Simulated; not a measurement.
## Structure relaxation of CaZn2As2

All numbers below come from DFT PBEsol, scalar-relativistic, plane waves, PAW.

The start is a database structure of CaZn2As2, space group P-3m1 (No. 164).

Input of the last, converged step (default PAW datasets):

```yaml
crystal:
  lattice:
    - [4.1620009827, 0.0, 0.0]
    - [-2.0810004914, 3.6043985816, 0.0]
    - [0.0, 0.0, 7.01]
  atoms:
    - { symbol: Ca, position: [0.0, 0.0, 0.0] }
    - { symbol: Zn, position: [0.3333333333, 0.6666666667, 0.6303] }
    - { symbol: Zn, position: [0.6666666667, 0.3333333333, 0.3697] }
    - { symbol: As, position: [0.3333333333, 0.6666666667, 0.2583] }
    - { symbol: As, position: [0.6666666667, 0.3333333333, 0.7417] }
basis:
  ecutwfc: 420
kpoints:
  mp_grid: { grid: [12, 12, 6] }
hamiltonian:
  xc: pbesol
scf:
  occupations: { method: gaussian, width: 0.02 }
output:
  forces: true
  stress: true
  eigenvalues: true
relax:
  adjacent_minimum: "off"
  f_tol: 0.01
  max_steps: 80
  cell: { stress_tol: 0.05 }
```

Launched as:

```bash
dft run input.yaml --threads 1 --pin off --max-ram 2560MiB --backend cpu --events-out ev --progress --plain --runs-dir out
```

It took 3.6 min on 1 thread of Arm Neoverse N1, on a shared host, peak memory 0.59 GiB.

End of the output:

```
SCF converged after 7 iterations
Free energy (F): -17984.861010 eV
Harris-Foulkes:  -17984.861010 eV  (|F-HF|=3.64e-12)
Internal energy: -17984.861010 eV  (E = F + TS)
E sigma→0 (E₀):  -17984.861010 eV
Fermi energy:    9.906908 eV
--- Per-component energies (eV) ---
  E_band       = -527.415244
  E_kinetic    = 750.399694
  E_local      = -7854.560735  (includes V_loc(G=0)·N_el)
  E_nonlocal   = -43.411311
  E_hartree    = 3725.024389
  E_xc         = -566.912620
  E_vxc        = -437.012601  (∫ρ·V_xc dr)
  E_paw        = -8003.335041  (= ΣΔE_a)
  E_vpaw       = -392.878490  (= ΣTr[D̂ρ^β])
  E_aug_tail   = -0.000704  (compensation charges beyond the density's cutoff)
  E_ewald      = -5995.711044
  E_core_change = 3.646362  (= ΣΔE_core)
  E_smearing   =  0.000000  (= −TS)
  E_closure    = 0.000000  (closes the sum)
  Σ components = -17984.861010   (vs F -17984.861010, Δ=0.00e0)
--- Forces (eV/Å), atoms counted from 1 ---
  atom   1  Ca     0.00000000     0.00000000     0.00000000
  atom   2  Zn     0.00000000     0.00000000     0.00832809
  atom   3  Zn     0.00000000     0.00000000    -0.00832809
  atom   4  As     0.00000000     0.00000000    -0.00066949
  atom   5  As     0.00000000     0.00000000     0.00066949
  max |Σ_I F_I| component: 1.97e-17 eV/Å
--- Stress (GPa, compression-positive) ---
       -0.034274       0.000000       0.000000
        0.000000      -0.034274       0.000000
        0.000000       0.000000       0.022962
  P = ⅓ Tr σ = -0.0152 GPa (-0.152 kbar)
--- Relaxed structure (4 steps of the walk, 4 accepted, 1 SCFs on fresh bases) ---
  F+E_penalty+E_count = -17984.86100974 eV   max|allowed force component| = 8.328e-3 eV/Å   (the final SCF, on the basis selected at the relaxed cell)
  cell:  # Å, volume = 101.5251 Å³
    - [4.119912, 0.000000, 0.000000]
    - [-2.059956, 3.567949, 0.000000]
    - [0.000000, 0.000000, 6.906640]
  atoms:
    - { symbol: Ca, position: [0.000000, 0.000000, 0.000000] }
    - { symbol: Zn, position: [0.333333, 0.666667, 0.630605] }
    - { symbol: Zn, position: [0.666667, 0.333333, 0.369395] }
    - { symbol: As, position: [0.333333, 0.666667, 0.257346] }
    - { symbol: As, position: [0.666667, 0.333333, 0.742654] }
```

Total energies depend on the potentials used, so only differences within one code and one set of settings carry meaning.

The result has space group P-3m1 (No. 164). Around Ca lie 6 As at 2.97 Å and 6 Zn at 3.49 Å (next Ca at 4.12 Å); Zn has 4 As at 2.50–2.58 Å and 3 Zn at 2.99 Å (next Ca at 3.49 Å); As has 4 Zn at 2.50–2.58 Å and 3 Ca at 2.97 Å.

Against the elements it lies at -0.655 eV/atom. Energies over the elements count from the elements' standard structures at the same level, with no empirical corrections.

A structure relaxed within its symmetry needn't be a true minimum.